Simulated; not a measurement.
Space group R-3m:H (No. 166). a = 5.980 Å, b = 5.980 Å, c = 11.829 Å, α = 90.00°, β = 90.00°, γ = 120.00°
```tsv
atom	site	symmetry	x	y	z
B	18h	.m	0.1555	0.8445	0.0284
B	18h	.m	0.2287	0.7713	0.7840
P	6c	3m	0.3333	0.6667	0.0718
```

Equation of state of this B6P structure (not necessarily the ground state), with shape and atoms relaxed at each volume where symmetry leaves them free. These are results of an electronic-structure code, DFT r2SCAN, scalar-relativistic, plane waves, PAW, not measurements.

Settings: cutoff 500 eV, Γ-centred mesh 6×6×6 on the computed 14-atom cell, Gaussian smearing of 0.02 eV; no spin polarisation.

| V (Å³/atom) | E − E(largest V) (meV/atom) | P (GPa) | gap on mesh (eV) |
| --- | --- | --- | --- |
| 7.675 | 49.95 | 33.18 | 2.70 |
| 7.937 | 4.21 | 23.07 | 2.71 |
| 8.198 | -26.13 | 14.29 | 2.72 |
| 8.460 | -43.07 | 6.65 | 2.72 |
| 8.722 | -48.37 | 0.00 | 2.67 |
| 8.983 | -43.54 | -5.78 | 2.63 |
| 9.245 | -29.90 | -10.81 | 2.59 |
| 9.594 | 0.00 | -16.49 | 2.53 |

**Question.** Fit a third-order Birch–Murnaghan equation to E(V).

**Answer.** V0 = 8.72 Å³/atom, B0 = 206 GPa, B0' = 3.6.

The gaps are read on the mesh, which can miss the band edges, so they can be too wide.

Cost: 8 runs of about 14 core-minutes in all, on Intel Xeon Processor @ 2.70GHz (shared hosts).